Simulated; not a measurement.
Here is a calculation.

input.yaml

```yaml
crystal:
  lattice:
    - [0.0, 2.583, 2.583]
    - [2.583, 0.0, 2.583]
    - [2.583, 2.583, 0.0]
  atoms:
    - { symbol: Sc, position_ang: [2.583, 2.583, 2.583] }
    - { symbol: S, position_ang: [0.0, 0.0, 0.0] }
kpoints:
  mp_grid: { grid: [9, 9, 9] }
scf:
  occupations: { method: fermi_dirac, width: 0.01 }
hamiltonian:
  xc: pbe
  dispersion: d4
  pseudopotentials: { kind: all_electron, datasets: crystal }
  hubbard:
    sites: [{ species: Sc, l: d, u_eff: 2 }]
    double_counting: amf
    projectors: augmentation-sphere
output:
  forces: true
  stress: true
relax:
  f_tol: 0.02
  max_steps: 60
  cell: {}
```

Potentials or basis: all-electron PAW datasets made for the crystal.

Command:

```bash
$ dft run input.yaml --threads 1 --pin off --max-ram 2560MiB --backend cpu --events-out ev --progress --plain --runs-dir out
```

Task: Estimate the relaxed cell.

Result: a = 3.645 Å, b = 3.645 Å, c = 3.645 Å, α = 60.00°, β = 60.00°, γ = 60.00°.

Task: What does it give for the relaxed volume?

Result: 17.13 Å³/atom.

Task: Predict the space group after relaxing (to 0.05 Å).

Result: Fm-3m (No. 225).

Step by step:
```
step  energy change (eV)  largest force (eV/Å)  volume (Å³)
   1              0.0000                0.0000        34.47
   2             -0.0004                0.0000        34.25
   3             -0.0004                0.0000        34.25
```

Run time: the PBE+D4+U cell relaxation behind this (2 atoms in its input) took 15 s on one thread of Intel Xeon Platinum 8259CL (Skylake/Cascade Lake), with a peak memory of 0.45 GiB. The host was shared with other jobs. The program was a development build.
